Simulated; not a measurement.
Runs of the program on HgSe. The structure is cubic, space group F-43m (No. 216). The conventional cell has a = 6.078 Å, b = 6.078 Å, c = 6.078 Å, α = 90.00°, β = 90.00°, γ = 90.00°. Hg (site symmetry -43m) has 4 Se at 2.63 Å as nearest neighbours. Se (site symmetry -43m) is surrounded by 4 Hg at 2.63 Å.

```tsv
task	level	potentials or basis	spin	cell	k mesh	cutoff (eV)	smearing	sphere radius (all atoms)	basis error allowed	other keys	pressure (GPa)	moment (μB)	relaxed volume (Å³/atom)
relaxation of cell and atoms	LDA	all-electron LAPW, scalar-relativistic	off	relaxed from: atoms moved at random, drawn with an rms of 0.1 Å	8 × 8 × 8	-	gaussian 0.05 eV	-	0.001 eV/atom	-	0.0	-	27.87
relaxation of cell and atoms	BLYP	all-electron LAPW, inner shells corrected to Dirac's equation	off	relaxed from: cell stretched	8 × 8 × 8	-	fermi-dirac 0.05 eV	1.337 Å	0.001 eV/atom	hamiltonian.pseudopotentials.lapw.muffin_tin_radii = 1.337	0.0	-	33.06
projected density of states	PBEsol	all-electron LAPW, inner shells corrected to Dirac's equation	non-collinear, random start	as given	6 × 6 × 6	393	gaussian 0.025 eV	1.184 Å	0.001 eV/atom	hamiltonian.pseudopotentials.lapw.muffin_tin_radii = 1.184	1.6	0.00	-
relaxation of cell and atoms	LDA	all-electron LAPW, inner shells corrected to Dirac's equation	non-collinear, ferromagnetic start	relaxed	6 × 6 × 6	-	gaussian 0.01 eV	-	0.001 eV/atom	-	0.0	0.00	27.91
density of states	RPBE+D4	all-electron PAW datasets made for the crystal	off	as given	8 × 8 × 8	240	cold 0.05 eV	-	-	-	(a)	-	-
```

Q: Estimate the missing entries.

A: (a) 2.5.

Caveats: the starting moments weren't kept (some runs); the k mesh is thin for a metal, which can move the energy by tens of meV per atom (some runs); spin-orbit coupling is left out, which moves the levels of the heavy elements (some runs); the program warned that the printed levels may be off, so bands, gaps and densities of states are rough (some runs); pairwise dispersion overbinds metals, which lowers pressure and volume (some runs).

The runs don't all hold the same shells in valence.

Runs at the PBE level aren't shown here.

Time and hardware: 5 timed runs behind this (inputs of 2 atoms) needed 7.2 s to 12 min of wall time each (median 2.9 min), on one thread of Arm Neoverse V2. For example: BLYP cell relaxation, 71 s; LDA cell relaxation (2 runs), 2.9 to 12 min each. Launch command: `dft run input.yaml --threads 1 --pin off --max-ram 2560MiB --backend cpu --events-out ev --progress --plain --runs-dir out`. The times give a sense of scale, and aren't a controlled comparison. The hosts were shared, so the times are rough. The program was a development build.
